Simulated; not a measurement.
Theory: DFT PBE, scalar-relativistic, plane waves, PAW. All cells share a 420 eV cutoff and Γ-centred k meshes spaced at most about 0.3 Å⁻¹ (about 0.25 or finer for metals, 2π included). No spin polarisation in the final relaxations.

Temperature and zero-point effects are left out.

Two forms of Sn4P3 were relaxed alike.

A. Space group Cmmm (No. 65), orthorhombic, a = 7.461 Å, b = 7.597 Å, c = 6.972 Å. Around Sn lie 3 P at 2.79–2.80 Å; P on a site of symmetry 2mm has 1 P at 2.36 Å, 1 P at 2.74 Å and 4 Sn at 2.79 Å; P on a site of symmetry mmm is surrounded by 2 P at 2.36 Å and 4 Sn at 2.80 Å.

B. Space group P4/mmm (No. 123), tetragonal, a = 4.237 Å, c = 9.683 Å. Around Sn lie 1 P at 2.73 Å, 2 P at 2.99 Å and 4 Sn at 3.00 Å; P on a site of symmetry mmm is surrounded by 2 Sn at 2.73 Å and 4 P at 3.00 Å; P on a site of symmetry 4/mmm is surrounded by 8 Sn at 2.99 Å.

Question: Which is lower in energy, and by how much?

Answer: A is lower, by 171 meV/atom. A has space group Cmmm (No. 65), 28.2 Å³/atom and no gap on its mesh; B has space group P4/mmm (No. 123), 24.8 Å³/atom and no gap. Counting P atoms around Sn (those within 1.25 times the shortest such distance or 1.15 times the sum of covalent radii; a plus sign parts nearer from farther groups), A has Sn 3 and B has Sn 1+2. A holds P–P units of three or more atoms (shortest 2.36 Å); in B the shortest P–P distance is 3.00 Å. The lower one is the more open, so pressure narrows the difference. Even the lower one lies +0.23 eV/atom against the reference forms of the elements (uncorrected), so neither is stable at this level. Both come from invented guesses. A third cell relaxed alike, in R-3m (a Materials Project cell), lies 271 meV/atom below the lower of the two.

In Cmmm, P4/mmm an odd number of electrons in the primitive cell allows no gap without spin; a larger cell or a magnetic state could open one. A magnetic state wasn't ruled out in cells without spin, among them Cmmm, P4/mmm. Cells relaxed within their symmetry can be saddle points.

Cost: 3 of the runs behind this (PBE cell relaxation; inputs of 7 atoms) took 2.6 to 12 min of wall time each, on one thread of Intel Xeon at 2.7 GHz. Launch command: `dft run input.yaml --threads 1 --pin off --max-ram 2560MiB --backend cpu --events-out ev --progress --plain --runs-dir out`. The hosts were shared, and the program was a development build.
